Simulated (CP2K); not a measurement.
Runs of CP2K 2026.2 on HfOs. Symmetry: Pm-3m, No. 221, cubic system. Conventional cell: a = 3.239 Å, b = 3.239 Å, c = 3.239 Å, α = 90.00°, β = 90.00°, γ = 90.00°. Os (site symmetry m-3m) is surrounded by 8 Hf at 2.81 Å. Around Hf (site symmetry m-3m) lie 8 Os at 2.81 Å. 

```tsv
task	level	points a segment of the path (NPOINTS)	bands added on the path	gap on the mesh (eV)	pressure (GPa)
single point	revPBE	-	-	none	(a)
band structure	TASK	6	4	none	5.2
single point	PW91	-	-	none	2.9
single point	HLE16	-	-	none	(b)
band structure	LDA	6	4	none	-7.2
band structure	PBEsol	6	4	none	-3.7
```

Alike in all rows: potentials or basis POTENTIAL_UZH Os GTH-PBE-q16, Hf GTH-PBE-q12; TZVP-MOLOPT-PBE-GTH basis; no spin polarisation; cell as given; k mesh 8 × 8 × 8; smearing fermi-dirac 0.05 eV.

Q: Estimate the missing entries.

A: (a) 4.8; (b) -40.8.

Caveats: the potentials were made for another functional, which shifts forces and pressure; the basis of atomic orbitals isn't converged, which shifts pressures, moduli and gaps; spin-orbit coupling is left out, which moves the levels of the heavy elements (some runs); the potentials were made for a functional far from this one (some runs); the cell as given lies far from equilibrium (some runs).

A k mesh can miss the band edges, and the runs leave out spin-orbit coupling on Hf, Os.

A gap of «none» marks a metal or a gap under the smearing width.

Runs at the PBE level aren't shown here.

Wall-clock times with 2 atoms in the input: LDA band structure, 51 s; PBEsol band structure, 52 s; revPBE single point, 55 s; PW91 single point, 56 s; HLE16 single point, 58 s; TASK band structure, 2.1 min. They ran on one thread of Arm Neoverse V2. Launch command of the longest: `OMP_NUM_THREADS=1 cp2k.psmp -i hfos_bands.inp -o hfos_bands.out`. The times give a sense of scale, and aren't a controlled comparison. The hosts were shared with other jobs.
